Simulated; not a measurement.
Computed with an electronic-structure code, DFT PBE, scalar-relativistic, plane waves, PAW, and for the lanthanide a 4f-in-core norm-conserving potential. All cells share a 770 eV cutoff and Γ-centred k meshes spaced about 0.3 Å⁻¹ or finer (0.25 for metals, 2π included). No spin polarisation. Cell and atoms relax within the symmetry of the start, first on a coarse mesh.

One candidate of a structure search for ErAg was built on the sites of a database cell of ScTe (P6_3/mmc), with a guessed size:

Space group P6_3/mmc (No. 194). a = 3.919 Å, b = 3.919 Å, c = 12.999 Å, α = 90.00°, β = 90.00°, γ = 120.00°
```csv
atom,site,symmetry,x,y,z
Er,4f,3m.,0.3333,0.6667,0.8809
Ag,2c,-6m2,0.3333,0.6667,0.2500
Ag,2a,-3m.,0.0000,0.0000,0.5000
```

Question: What does it relax into?

Answer: It goes from P6_3/mmc at 21.6 Å³/atom to P6_3/mmc at 25.7 Å³/atom. Conventional cell: a = 3.792 Å, c = 16.498 Å. Er is surrounded by 6 Ag at 3.00–3.01 Å, 6 Er at 3.79 Å and 1 Er at 4.11 Å; Ag on a site of symmetry -6m2 is surrounded by 6 Er at 3.00 Å; Ag on a site of symmetry -3m is surrounded by 6 Er at 3.01 Å.

Space group P6_3/mmc (No. 194). a = 3.792 Å, b = 3.792 Å, c = 16.498 Å, α = 90.00°, β = 90.00°, γ = 120.00°
```
atom  site  symmetry       x       y       z
  Er    4f       3m. 0.3333  0.6667  0.8745
  Ag    2c      -6m2  0.3333  0.6667  0.2500
  Ag    2a      -3m. 0.0000  0.0000  0.5000
```

Question: How far does this end lie above the lowest ErAg cell of the search, and what is that cell?

Answer: It lies 243 meV/atom above the lowest cell, into which a cell as deposited in COD also relaxes. That cell is of the caesium chloride type. Space group Pm-3m (No. 221), cubic, a = 3.593 Å. Er is surrounded by 8 Ag at 3.11 Å and 6 Er at 3.59 Å; around Ag lie 8 Er at 3.11 Å and 6 Ag at 3.59 Å. Counting all near atoms (those within 1.25 times the shortest distance at each site; a plus sign parts nearer from farther groups), the guess's end has Er 6, Ag 6 and the lowest cell has Er 8+6, Ag 8+6. The lowest cell has 23.2 Å³/atom and no gap on its mesh; the guess's end has none either.

The guess's end is held by its symmetry and can be a saddle point. Forms with larger cells weren't tried and may lie lower. Some structure types and database cells were kept out of the candidates from the start, so a known form may be missing.

The lanthanide is trivalent by construction, without f bands, f moments or other valences.

Timing: 5 of the runs behind this (PBE cell relaxation; inputs of 2 to 8 atoms) needed 37 s to 4.9 min of wall time each (median 40 s), on one thread of Arm Neoverse V2. Launch command: `dft run input.yaml --threads 1 --pin off --max-ram 2816MiB --backend cpu --events-out ev --progress --plain --runs-dir out`. The hosts were shared with other jobs. The program was a development build.
